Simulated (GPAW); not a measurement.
The system is Lu.

```
Lu
1.0
     3.50310    0.00000    0.00000
    -1.75155    3.03377    0.00000
     0.00000    0.00000    5.55090
Lu
2
Direct
  0.66667 0.33333 0.75000
  0.33333 0.66667 0.25000
```

* Program: GPAW 26.7.0
* Task: relaxation of cell and atoms
* Functional: PBE
* Dispersion: D4
* Potentials or basis: GPAW PAW data sets (gpaw-data 1.2.1)
* Cutoff: 800 eV
* Basis: pw
* k mesh: 5 × 5 × 3
* Occupations: fermi-dirac, width 0.05 eV
* Spin: no spin polarisation

At the start: pressure -1.2 GPa; volume 29.50 Å³/atom.

Problem. How do energy, volume and symmetry change on relaxing?

Solution. Over 13 steps the energy falls by 9.8 meV/atom and the volume is 28.48 Å³/atom (-3.4 %); space group P6_3/mmc (No. 194, to 0.05 Å).

The path:
| step | energy change (eV) | largest force (eV/Å) | pressure (GPa) | volume (Å³) |
| --- | --- | --- | --- | --- |
| 1 | 0.0000 | 0.0000 | -1.15 | 58.99 |
| 2 | -0.0020 | 0.0008 | -1.04 | 58.81 |
| 3 | -0.0057 | 0.0001 | -0.83 | 58.45 |
| 4 | -0.0104 | 0.0002 | -0.51 | 57.97 |
| 5 | -0.0151 | 0.0002 | -0.13 | 57.43 |
| 6 | -0.0180 | 0.0008 | 0.27 | 56.92 |
| 7 | -0.0184 | 0.0004 | 0.59 | 56.54 |
| 8 | -0.0185 | 0.0010 | 0.57 | 56.57 |
| 9 | -0.0187 | 0.0016 | 0.54 | 56.61 |
| 10 | -0.0189 | 0.0002 | 0.48 | 56.67 |
| 11 | -0.0192 | 0.0001 | 0.40 | 56.76 |
| 12 | -0.0195 | 0.0000 | 0.32 | 56.85 |
| 13 | -0.0197 | 0.0001 | 0.22 | 56.96 |

Final structure:
```
CELL_PARAMETERS angstrom
3.50117 0.00000 0.00000
-1.75059 3.03210 0.00000
0.00000 0.00000 5.36577
ATOMIC_POSITIONS crystal
Lu 0.66667 0.33333 0.75000
Lu 0.33333 0.66667 0.25000
```

Caveat: the k mesh is coarse (spacing up to 0.41 Å⁻¹), so the values aren't converged; one-centre terms of the f shell are cut off; the real-space grid changes only in steps as the cell moves; pairwise dispersion overbinds metals, which lowers pressure and volume.

Cost: the PBE+D4 cell relaxation behind this (2 atoms in its input) took 5.7 min on one thread of Arm Neoverse V1. The host was shared with other jobs.
